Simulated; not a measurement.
Structure relaxation of SbS

These are results of an electronic-structure code, DFT r2SCAN, scalar-relativistic, plane waves, PAW, not measurements. Cutoff 500 eV, Γ-centred k mesh, Gaussian smearing, no spin polarisation in the final step.

The start is a database structure of SbS, space group P-1 (No. 2).

```xyz
4
Lattice="3.8694 0.0000 0.0000 0.0508 5.0076 0.0000 0.3727 1.0961 10.2976" Properties=species:S:1:pos:R:3 pbc="T T T"
Sb    1.2392    4.5061    4.3384
Sb    3.0537    1.5976    5.9591
S     3.1029    2.5222    3.7242
S     1.1900    3.5815    6.5734
```

Steps on the 12×10×6 mesh (4 atoms). 8 of 11 steps are shown, and the free energy counts from the last. Trial steps that were taken back and renewals of the plane-wave basis can be among the rows.

| step | ΔF (meV/atom) | V (Å³/atom) | P (GPa) | largest force component (eV/Å) |
| --- | --- | --- | --- | --- |
| 1 | 11.9 | 49.88 | -0.67 | 0.389 |
| 2 | 29.7 | 49.18 | 0.69 | 0.787 |
| 3 | 5.8 | 49.45 | 0.10 | 0.060 |
| 4 | 4.0 | 49.58 | 0.17 | 0.075 |
| 5 | 1.4 | 50.08 | 0.27 | 0.200 |
| 7 | 0.3 | 50.52 | 0.05 | 0.084 |
| 8 | 0.1 | 50.37 | 0.00 | 0.016 |
| 11 | 0.0 | 50.37 | 0.00 | 0.003 |

A final relaxation ran on a 12×10×6 mesh. The relaxed crystal, P-1 (No. 2):

Space group P-1 (No. 2). a = 4.074 Å, b = 4.815 Å, c = 10.314 Å, α = 94.45°, β = 92.65°, γ = 90.01°
| atom | site | symmetry | x | y | z |
| --- | --- | --- | --- | --- | --- |
| Sb | 2i | 1 | 0.7416 | 0.1870 | 0.4266 |
| S | 2i | 1 | 0.2340 | 0.5641 | 0.3634 |

```
Volume per atom          : 50.4 Å³
Density                  : 2.5 g/cm³
Energy over the elements : -0.03 eV/atom
Gap on the 12×10×6 mesh  : 0 eV (a metal)
```

Energies over the elements count from the elements' standard structures at the same level, with no empirical corrections.

The final run used a 12×10×6 mesh on its 4-atom cell and 0.10 eV smearing. The k mesh leaves about 4 meV/atom of noise in metals. Weakly bound directions are ill-defined at this level, which has no dispersion term. Spin–orbit coupling is left out.

A structure relaxed within its symmetry needn't be a true minimum.

Cost: 2 runs of about 44 core-minutes in all, on Intel Xeon Platinum 8259CL (Skylake/Cascade Lake) (shared hosts).